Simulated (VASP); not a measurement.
# Al2Ru (I4/mmm) in VASP: a series of runs, part 2 of 2

VASP 6.6.1. Earlier steps stand in the parts before.

## Step 4: Relaxation of cell and atoms, r2SCAN+rVV10

The input, INCAR:

```
PREC = Accurate
ENCUT = 600
EDIFF = 1E-6
ISMEAR = 1
SIGMA = 0.1
LREAL = F
LASPH = T
NELM = 80
ALGO = Normal
ISIF = 3
LWAVE = F
LCHARG = F
METAGGA = R2SCAN
LMIXTAU = T
LUSE_VDW = T
IVDW_NL = 2
BPARAM = 11.95
CPARAM = 0.0093
IBRION = 2
NSW = 40
EDIFFG = -0.01
```

The input, KPOINTS:

```
regular mesh
0
Gamma
  12 12 12
```

The input, POSCAR:

```
Al2Ru
1.0
   -1.5604216200      1.5604216200      4.2218055900
    1.5604216200     -1.5604216200      4.2218055900
    1.5604216200      1.5604216200     -4.2218055900
Ru Al
1 2
Direct
    0.0000000000      0.0000000000      0.0000000000
    0.3407978100      0.3407978100      0.0000000000
    0.6592021900      0.6592021900      0.0000000000
```

Potentials or basis: VASP PAW PBE potentials, release 64 (Ru_pv, Al).

The run is started by

```
cat potpaw_PBE.64/Ru_pv/POTCAR potpaw_PBE.64/Al/POTCAR > POTCAR
mpirun -np 1 vasp_std > vasp.out
```

OUTCAR:

```text
PREC = Accurate
   ENCUT = 600
   EDIFF = 1E-6
   ISMEAR = 1
   LREAL = F
   LASPH = T
   NELM = 80
   ISIF = 3
   METAGGA = R2SCAN
   IVDW_NL = 2
   BPARAM = 11.95
   IBRION = 2
   NSW = 40
   EDIFFG = -0.01

 ion  position               nearest neighbor table
   1  0.000  0.000  0.000-   3 2.58   3 2.58   3 2.58   2 2.58   3 2.58   2 2.58   2 2.58   2 2.58
                             2 2.88   3 2.88
   2  0.341  0.341  0.000-   1 2.58   1 2.58   1 2.58   1 2.58   3 2.69   3 2.69   3 2.69   3 2.69
                             3 2.69   1 2.88
   3  0.659  0.659  0.000-   1 2.58   1 2.58   1 2.58   1 2.58   2 2.69   2 2.69   2 2.69   2 2.69
                             2 2.69   1 2.88

  LATTYP: Found a body centered tetragonal cell.
 ALAT       =     3.1208432400
 C/A-ratio  =     2.7055544065

  Lattice vectors:

 A1 = (  -1.5604216200,   1.5604216200,   4.2218055900)
 A2 = (   1.5604216200,  -1.5604216200,   4.2218055900)
 A3 = (   1.5604216200,   1.5604216200,  -4.2218055900)

Analysis of symmetry for initial positions (statically):
=====================================================================
 Subroutine PRICEL returns:
 Original cell was already a primitive cell.

 Routine SETGRP: Setting up the symmetry group for a
 body centered tetragonal supercell.

 Subroutine GETGRP returns: Found 16 space group operations
 (whereof 16 operations were pure point group operations)
 out of a pool of 16 trial point group operations.

The static configuration has the point symmetry D_4h.

Analysis of symmetry for dynamics (positions and initial velocities):
=====================================================================
 Subroutine PRICEL returns:
 Original cell was already a primitive cell.

 Routine SETGRP: Setting up the symmetry group for a
 body centered tetragonal supercell.

[... 149 lines left out ...]

 number of electron      20.0000000 magnetization

 Free energy of the ion-electron system (eV)
  ---------------------------------------------------
  ext. energy  EPLUGINS =         0.00000000
  ---------------------------------------------------
  free energy    TOTEN  =       -40.76700968 eV

  energy without entropy =      -40.76733287  energy(sigma->0) =      -40.76711741

------------------------ aborting loop because EDIFF is reached ----------------------------------------

  FORCE on cell =-STRESS in cart. coord.  units (eV):
  Direction    XX          YY          ZZ          XY          YZ          ZX
  --------------------------------------------------------------------------------------
  -------------------------------------------------------------------------------------
  Total       -0.2237256     -0.2237256     -0.2741127      0.0000000     -0.0000000      0.0000000
  in kB       -8.7173420     -8.7173420    -10.6806463      0.0000000     -0.0000000      0.0000000
  external PRESSURE =      -9.3717767 kB  Pullay stress =       0.0000000 kB
[... 172 lines left out ...]
--------------------------------------- Ionic step        6  -------------------------------------------

 number of electron      20.0000000 magnetization

 Free energy of the ion-electron system (eV)
  ---------------------------------------------------
  ext. energy  EPLUGINS =         0.00000000
  ---------------------------------------------------
  free energy    TOTEN  =       -40.76747880 eV

  energy without entropy =      -40.76778234  energy(sigma->0) =      -40.76757998

 E-fermi :  10.7227     XC(G=0): -12.8996

 val. band max:       10.6961587972   @ k =   0.5000   0.5000   0.1667
 cond. band min:      10.7277860712   @ k =  -0.2500   0.2500   0.0000
 fundamental gap:      0.0316272739
 Fermi energy:        10.7226807445

 k-point     1 :       0.0000    0.0000    0.0000
  band No.  band energies     occupation
      1     -33.4237      2.00000
      2     -33.4237      2.00000
      3     -33.3436      2.00000
      4      -0.9746      2.00000
      5       4.8539      2.00000
      6       6.6794      2.00000
      7       8.4516      2.00000
      8       8.4516      2.00000
      9       8.5564      2.00000
     10       9.4915      2.00000
     11      13.2002      0.00000
     12      15.3686      0.00000
     13      17.1104      0.00000
     14      17.1104      0.00000
[... 377 lines left out ...]
      1     -33.5587      2.00000
      2     -33.4477      2.00000
      3     -33.3260      2.00000
      4       2.3536      2.00000
      5       4.7309      2.00000
      6       6.2321      2.00000
      7       6.7789      2.00000
      8       7.7073      2.00000
      9       8.4022      2.00000
     10       9.4940      2.00000
     11      11.7969     -0.00000
     12      13.7934      0.00000
     13      15.2384      0.00000
     14      15.6285      0.00000

 [... further k-points ...]

------------------------ aborting loop because EDIFF is reached ----------------------------------------

  FORCE on cell =-STRESS in cart. coord.  units (eV):
  Direction    XX          YY          ZZ          XY          YZ          ZX
  --------------------------------------------------------------------------------------
  -------------------------------------------------------------------------------------
  Total        0.0006363      0.0006363     -0.0201669      0.0000000     -0.0000000      0.0000000
  in kB        0.0249014      0.0249014     -0.7891678      0.0000000     -0.0000000      0.0000000
  external PRESSURE =      -0.2464550 kB  Pullay stress =       0.0000000 kB
[... 18 lines left out ...]
  FREE ENERGIE OF THE ION-ELECTRON SYSTEM (eV)
  ---------------------------------------------------
  free  energy   TOTEN  =       -40.7674788050 eV

  energy  without entropy=      -40.7677823410  energy(sigma->0) =      -40.76757998

 reached required accuracy - stopping structural energy minimisation
```

OSZICAR:

```text
N       E                     dE             d eps       ncg     rms          rms(c)
DAV:   1     0.114151375131E+03    0.11415E+03   -0.12069E+04  4644   0.154E+03
DAV:   2    -0.430713024449E+02   -0.15722E+03   -0.15374E+03  5182   0.358E+02
[... 44 lines left out ...]
   5 F= -.40767462E+02 E0= -.40767565E+02  d E =-.452138E-03
       N       E                     dE             d eps       ncg     rms          rms(c)
DAV:   1    -0.407674875098E+02   -0.24910E-04   -0.41843E-04  4978   0.176E-01    0.181E-02
DAV:   2    -0.407674802290E+02    0.72808E-05   -0.67897E-05  5146   0.795E-02    0.145E-02
DAV:   3    -0.407674786543E+02    0.15747E-05   -0.76001E-06  4894   0.277E-02    0.500E-03
DAV:   4    -0.407674788050E+02   -0.15073E-06   -0.16868E-06  3434   0.106E-02
   6 F= -.40767479E+02 E0= -.40767580E+02  d E =-.169909E-04
```

CONTCAR:

```text
Al2Ru
   1.00000000000000
    -1.5584394841701299    1.5584394841701299    4.2144464444094876
     1.5584394841701299   -1.5584394841701299    4.2144464444094876
     1.5584394841701299    1.5584394841701299   -4.2144464444094876
  Ru              Al
     1     2
Direct
     1.0000000000000000    1.0000000000000000    1.0000000000000000
     0.3407141604475684    0.3407141604475684    0.0000000000000000
     0.6592858395524316    0.6592858395524316    1.0000000000000000

  0.00000000E+00  0.00000000E+00  0.00000000E+00
  0.00000000E+00  0.00000000E+00  0.00000000E+00
  0.00000000E+00  0.00000000E+00  0.00000000E+00
```

Wall time 23 min (1 thread of Intel Xeon 6975P-C (Granite Rapids), shared host); peak memory 0.57 GiB.

Results:

```yaml
Free_energy: -40.7675 eV
Relaxed_volume: 13.65 Å³/atom
Relaxed_cell: a = 4.756 Å, b = 4.756 Å, c = 4.756 Å, α = 141.74°, β = 141.74°, γ = 55.22°
Space_group_after_relaxing_to_0.05_Å: I4/mmm (No. 139)
Energy_gained_by_relaxing: 0.2 meV/atom
Ionic_steps: 6
Pressure_after_relaxing: 0.0 GPa
Largest_force_after_relaxing: 0.004 eV/Å
Band_gap_on_the_k_mesh: none (metal or under the smearing width)
```

Forces on the atoms (eV/Å):
```
Ru   0.000  0.000  0.000
Al   0.000  0.000 -0.004
Al   0.000  0.000  0.004
```

The path:
```csv
step,energy change (eV),largest force (eV/Å),pressure (GPa),volume (Å³)
1,0.0000,0.0004,-0.94,41.12
2,0.0009,0.0462,1.49,40.64
3,-0.0005,0.0168,0.04,40.94
4,-0.0005,0.0164,-0.01,40.95
5,-0.0005,0.0166,0.00,40.95
6,-0.0005,0.0038,-0.02,40.94
```

Final structure:
```
Ru Al
1.0
    -1.55844    1.55844    4.21445
     1.55844   -1.55844    4.21445
     1.55844    1.55844   -4.21445
Ru Al
1 2
Direct
  0.00000 0.00000 0.00000
  0.34071 0.34071 0.00000
  0.65929 0.65929 0.00000
```

Caveat: the PAW data sets were made with another functional, which shifts forces and pressure a little; pairwise dispersion overbinds metals, which lowers pressure and volume.

## Step 5: The reference run

An earlier run on the cell as given: functional PBE; potentials or basis VASP PAW PBE potentials, release 64 (Ru_pv, Al); cutoff 520 eV; k mesh 12 × 12 × 12; occupations fermi-dirac, width 0.05 eV; no spin polarisation.

- Pressure: 3.9 GPa
- Largest force: 0.055 eV/Å
- Band gap on the k mesh: none (metal or under the smearing width)

## Step 6: Summary

```csv
task,level,cell,cutoff (eV),smearing,gap on the mesh (eV),pressure (GPa),relaxed volume (Å³/atom),largest force (eV/Å)
relaxation of cell and atoms,r2SCAN,relaxed,600,methfessel-paxton 0.1 eV,none,0.0,13.71,-
relaxation of cell and atoms,MS2,relaxed,600,methfessel-paxton 0.1 eV,0.10,0.0,13.74,0.01
relaxation of cell and atoms,r2SCAN+rVV10,relaxed,600,methfessel-paxton 0.1 eV,none,0.0,13.65,-
single point,PBE,as given,520,fermi-dirac 0.05 eV,none,3.9,-,0.06
```

Alike in all rows: potentials or basis VASP PAW PBE potentials, release 64 (Ru_pv, Al); no spin polarisation; k mesh 12 × 12 × 12.

Caveats: the PAW data sets were made with another functional, which shifts forces and pressure a little (some runs); pairwise dispersion overbinds metals, which lowers pressure and volume (some runs).

Total energies depend on the potentials used, so only differences within one code and one set of settings carry meaning.
